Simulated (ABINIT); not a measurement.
Runs of ABINIT 10.8.3 (patched build) on TiTeSe. Symmetry: P3m1, No. 156, trigonal system. The conventional cell has a = 3.685 Å, b = 3.685 Å, c = 6.635 Å, α = 90.00°, β = 90.00°, γ = 120.00°. Around Te (site symmetry 3m) lie 3 Ti at 2.79 Å. Se (site symmetry 3m) is surrounded by 3 Ti at 2.54 Å. Around Ti (site symmetry 3m) lie 3 Se at 2.54 Å and 3 Te at 2.79 Å. The cell comes from a database or a generator and needn't be the stable form of this composition.

| task | level | potentials or basis | k mesh | cutoff (eV) | bands in the sums | broadening (eV) | scissor shift (eV) | tensor components | gap on the mesh (eV) | pressure (GPa) | largest force (eV/Å) |
| --- | --- | --- | --- | --- | --- | --- | --- | --- | --- | --- | --- |
| single point | PBEsol | PseudoDojo NC SR PBEsol v0.4.1 standard | 6 × 6 × 3 | 1061 | - | - | - | - | none | -2.8 | 0.11 |
| optical spectrum | LDA | PseudoDojo NC SR LDA v0.4.1 standard | 8 × 8 × 4, shifted | 1088 | 30 | 0.1 | 0 | [11, 33] | - | -4.7 | 0.31 |
| single point | LDA | PseudoDojo NC SR LDA v0.4.1 standard | 6 × 6 × 3 | 1088 | - | - | - | - | none | -4.6 | (b) |
| single point | PBEsol | PseudoDojo NC SR PBEsol v0.4 stringent | 6 × 6 × 3 | 1415 | - | - | - | - | none | (a) | 0.11 |

Alike in all rows: no spin polarisation; cell as given; smearing fermi-dirac 0.05 eV.

Fill in the values left out.

(a) -2.6; (b) 0.32.

Caveats: this functional lacks dispersion, which binds the layers, so the pressure and a relaxed spacing across them are unreliable (some runs); the intraband (Drude) term is left out (some runs); spectra need much finer meshes, so this one isn't converged (some runs); independent-particle spectra lack excitons (some runs).

A k mesh can miss the band edges, and the runs leave out spin-orbit coupling on Se, Te.

A gap of «none» marks a metal or a gap under the smearing width.

The runs don't all hold the same shells in valence.

Cost: 4 timed runs behind this (inputs of 3 atoms) took 50 s to 12 min of wall time each, on 1 to 4 threads or MPI ranks of Arm Neoverse V1 or Intel Xeon Platinum 8488C (Sapphire Rapids). Of these: LDA single point, 3.1 min on one thread; PBEsol single point (2 runs), 50 s to 5.6 min each on 1 to 4 threads or MPI ranks. The times give a sense of scale, and aren't a controlled comparison. The hosts were shared with other jobs.
